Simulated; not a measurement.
## NbRh: one input, then a changed one

The geometry is COD entry 2310202, unchecked; take it as a test cell. The listed cell was then made from it by scaling, straining or moving an atom.

First run: DFT, PBE, all-electron LAPW, scalar-relativistic.

Command: `dft run input.yaml --threads 1 --pin off --max-ram 2048MiB --backend cpu --events-out ev --progress --plain --runs-dir out` The run took 68 s on 1 thread of Arm Neoverse V1 (shared host), peak memory 0.77 GiB.

```yaml
crystal:
  lattice:
    - [2.8229255998, 0.0, 0.0]
    - [0.0, 2.8229255998, 0.0]
    - [0.0, 0.0, 3.7834354713]
  atoms:
    - { symbol: Nb, position: [0.0, 0.0, 0.0] }
    - { symbol: Rh, position: [0.5, 0.5, 0.5] }
kpoints:
  mp_grid: { grid: [14, 14, 11] }
scf:
  occupations: { method: fermi_dirac, width: 0.05 }
hamiltonian:
  xc: pbe
  pseudopotentials: { kind: all_electron, lapw: { basis_error: 0.001 } }
output:
  forces: true
  stress: true
  eigenvalues: true
```

Result: converged; pressure 12.96 GPa; no gap on the k mesh; 11 SCF iterations.

The input is then changed:

```diff
@@ -10,5 +10,5 @@
   mp_grid: { grid: [14, 14, 11] }
 scf:
-  occupations: { method: fermi_dirac, width: 0.05 }
+  occupations: { method: fermi_dirac, width: 0.005 }
 hamiltonian:
   xc: pbe
```

**Question.** Predict the outcome of the changed run.

**Answer.** It converged; energy at zero smearing 0.0 meV/atom from the first run; pressure 12.94 GPa; no gap on the k mesh; 11 SCF iterations.

The results part of its log:

```
SCF 1 converged in 11 iterations: F = -234133.797106 eV  dr2 = 1.05e-8
SCF converged after 11 iterations
Free energy (F): -234133.797106 eV
Harris-Foulkes:  -234133.797106 eV  (|F-HF|=1.59e-8)
Internal energy: -234133.796994 eV  (E = F + TS)
E sigma→0 (E₀):  -234133.797050 eV
Entropy (-TS):   -0.000112 eV (-0.056 meV/atom)
Fermi energy:    23.451128 eV
--- Per-component energies (eV) ---
  E_band       = -6406.441842
  E_kinetic    = 243168.465615
  E_xc         = -7022.389562
  E_electrostatic = -470279.873048  (all electrons and nuclei)
  E_smearing   = -0.000112  (= −TS)
  E_closure    = 0.000000  (closes the sum)
  E_atoms      = -234115.574709  (free atoms, spherical and without spin; not in F)
  Σ components = -234133.797106   (vs F -234133.797106, Δ=0.00e0)
  Basis errors (estimates in eV, not in F): energy 2.2e-4 per atom: plane waves 1.8e-4 (9.0e-5 summed), levels above the bands 0.0e0, relativity 6.3e-8, radial functions 4.1e-5, core shells 7.3e-7; eigenvalues (radial functions only) 3.1e-6; not estimated: angular momenta, meshes, grids; target (lapw.basis_error) 1.0e-3; muffin-tin radii Nb 1.344 Å, Rh 1.406 Å
--- Forces (eV/Å), atoms counted from 1 ---
  atom   1  Nb    -0.00000000     0.00000000     0.00000000
  atom   2  Rh     0.00000000     0.00000000     0.00000000
  max |Σ_I F_I| component: 1.97e-31 eV/Å
--- Stress (GPa, compression-positive) ---
       12.080178       0.000000       0.000000
        0.000000      12.080178       0.000000
        0.000000       0.000000      14.671231
  P = ⅓ Tr σ = 12.9439 GPa (129.439 kbar)
--- Band table (eV; the first three rows and the last of 216) ---
  k-point 0: bands = ["-319.5620", "-319.5479", "-319.5479", "-273.1953", "-273.1676", "-273.1676", "-273.1497", "-273.1111", "-169.1464", "-169.1399", "-169.1366", "-169.1366", "-169.1174", "-55.0621", "-31.3637", "-23.0299", "-22.8124", "-22.8124", "-7.4555", "-6.8886", "-6.8886", "16.3054", "17.7974", "18.2980", "21.1244", "21.1244", "22.4904", "22.7419", "24.6900", "27.7265", "27.7265", "27.9753", "28.0611", "35.6136"]
  k-point 1: bands = ["-319.5620", "-319.5479", "-319.5479", "-273.1953", "-273.1676", "-273.1676", "-273.1497", "-273.1111", "-169.1464", "-169.1399", "-169.1366", "-169.1366", "-169.1174", "-55.0620", "-31.3641", "-23.0288", "-22.8123", "-22.8123", "-7.4644", "-6.8893", "-6.8893", "16.4309", "17.8738", "18.3483", "21.1705", "21.1705", "22.3850", "22.7549", "24.5559", "27.5149", "27.5149", "27.7400", "27.9453", "35.9623"]
  k-point 2: bands = ["-319.5620", "-319.5479", "-319.5479", "-273.1953", "-273.1676", "-273.1676", "-273.1497", "-273.1111", "-169.1464", "-169.1399", "-169.1366", "-169.1366", "-169.1174", "-55.0619", "-31.3654", "-23.0256", "-22.8119", "-22.8119", "-7.4882", "-6.8910", "-6.8910", "16.7944", "18.0908", "18.4950", "21.3026", "21.3026", "22.0947", "22.7904", "24.1546", "26.9546", "26.9887", "26.9887", "27.8647", "36.8971"]
  k-point 215: bands = ["-319.5620", "-319.5479", "-319.5479", "-273.1953", "-273.1676", "-273.1676", "-273.1497", "-273.1111", "-169.1464", "-169.1399", "-169.1366", "-169.1366", "-169.1174", "-55.0209", "-31.1171", "-23.0287", "-23.0287", "-22.9812", "-7.8059", "-7.8059", "-7.3078", "19.2113", "19.7564", "20.0984", "20.0984", "21.6145", "21.6145", "22.2215", "24.0410", "26.2899", "29.6357", "32.3276", "33.7450", "33.7450"]
```
